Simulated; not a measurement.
# ScPd$_{3}$: computed properties

These are results of DFT PBE, scalar-relativistic, plane waves, PAW, not measurements.

Plane waves to 420 eV, a k mesh through Γ of 10×10×10 on the computed 4-atom cell and Gaussian smearing (0.10 eV); no spin polarisation.

The structure is relaxed at this level of theory with its symmetry kept. Whether it is the stable form of this composition wasn't checked.

```cif
data_structure
_symmetry_space_group_name_H-M 'P 1'
_symmetry_Int_Tables_number 1
_cell_length_a 4.0076
_cell_length_b 4.0076
_cell_length_c 4.0076
_cell_angle_alpha 90.000
_cell_angle_beta 90.000
_cell_angle_gamma 90.000
_cell_volume 64.37
loop_
_atom_site_label
_atom_site_type_symbol
_atom_site_fract_x
_atom_site_fract_y
_atom_site_fract_z
_atom_site_occupancy
Sc1 Sc 0.00000 0.00000 0.00000 1
Pd1 Pd 0.00000 0.50000 0.50000 1
Pd2 Pd 0.50000 0.00000 0.50000 1
Pd3 Pd 0.50000 0.50000 0.00000 1
```

| Quantity | Value |
| --- | --- |
| Space group | Pm-3m (No. 221) |
| Volume per atom | 16.09 Å³ |
| Formation energy from the elements' standard states (uncorrected) | -0.847 eV/atom |
| Kohn–Sham band gap | none (metal) |
| Density of states at the Fermi level | 2.79 states/eV per cell |
| Löwdin character within 0.5 eV of the Fermi level | Pd 4d 63 %, Sc 3d 16 %, Sc 4s 9 %, unprojected 11 % |
| Bulk modulus | 145 GPa |
| Its pressure derivative | 4.9 |
| Bader charges (e) | Sc (1 in the cell) 1.59, Pd (3 in the cell) -0.53 |

Cost: 9 runs of about 2.1 core-minutes in all, on Arm Neoverse V1 (shared hosts).